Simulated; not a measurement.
# Elastic constants of TiRu (Pm-3m) under pressure

```yaml
crystal:
  lattice:
    - [3.04590, 0.00000, 0.00000]
    - [0.00000, 3.04590, 0.00000]
    - [0.00000, 0.00000, 3.04590]
  atoms:
    - { symbol: Ti, position: [0.50000, 0.50000, 0.50000] }
    - { symbol: Ru, position: [0.00000, 0.00000, 0.00000] }
```

This is the zero-pressure cell. At each pressure cell and atoms are relaxed in this structure, and the constants are slopes of the stress at strains of ±0.005 with relaxed ions (the coefficients that govern stability under load). Level: PBEsol, PAW on the program's default frozen-core files (fitted under PBE), scalar-relativistic; k mesh 16×16×16, strains of ±0.005, Fermi-Dirac smearing of 0.050 eV, cutoff 420 eV. P is the pressure of the relaxed cell, less that of this one.

```
P (GPa)    V/V₀  C11 (GPa)  C12 (GPa)  C44 (GPa)
   0.00  1.0000      438.2      130.9       90.3
   0.99  0.9958      444.1      134.2       91.6
   1.98       ?          ?          ?          ?
   4.00  0.9836      461.8      144.3       95.7
   7.00  0.9721      479.2      154.1       99.5
  10.00  0.9613      496.4      163.8      103.3
  15.02  0.9445      524.8      179.4      109.4
```

Question: Does the bulk modulus from the constants agree with the pressure-volume curve?

Answer: A third-order Birch-Murnaghan fit to the volumes shown (F against f, f = [(V₀/V)^(2/3) − 1]/2) gives B₀ = 233.3 GPa and B′ = 4.2. Its −V dP/dV stands beside (C11 + 2C12)/3:

```csv
P (GPa),from P(V),from the constants
0.00,233.3,233.3
0.99,237.5,237.5
4.00,250.0,250.1
7.00,262.4,262.5
10.00,274.6,274.6
15.02,294.8,294.5
```

Question: What are the pressure derivatives at zero pressure?

Answer: Slopes at V₀ of quadratic fits in −ln(V/V₀) through the first four rows shown, divided by B₀: dC11/dP = 6.0, dC12/dP = 3.4, dC44/dP = 1.4. The mean slopes up to 4.0 GPa are 5.9, 3.4, 1.3; curvature and scatter of the constants part the two. The combination (dC11/dP + 2 dC12/dP)/3 = 4.3 stands against B′.

Question: Fill the row at 1.98 GPa.

Answer: Cubic fits in −ln(V/V₀) through all rows shown give C11 = 450.0, C12 = 137.5, C44 = 93.0 GPa. Computed: V/V₀ = 0.9917, C11 (GPa) = 450.0, C12 (GPa) = 137.5, C44 (GPa) = 93.0.

Question: Does a shear stiffness soften?

Answer: C44 goes from 90.3 to 109.4 GPa; (C11 − C12)/2 goes from 153.7 to 172.7 GPa. Neither ends more than 3 % under its start, and the lattice stays mechanically stable over this range.

Limits of these numbers: no other phase was computed; many crystals of this kind change structure within this range, and rows or crossings beyond such a change describe a metastable lattice; frozen-core PAW files fitted under PBE, their cores solved anew for the functional of the run; responses of metals move with mesh and smearing; phonons weren't checked at these pressures.

Wall-clock times with 2 atoms in the input: PBEsol relaxation (7 runs), 14 to 21 s each; PBEsol elastic-constant run (7 runs), 47 to 56 s each. They ran on one thread of Arm Neoverse V1 or Arm Neoverse V2. Launch command of the longest: `dft run input.yaml --threads 1 --pin off --max-ram 3072MiB --backend cpu --events-out ev --progress --plain --runs-dir out`. This isn't a like-for-like benchmark. The hosts were shared, and the program was a development build.
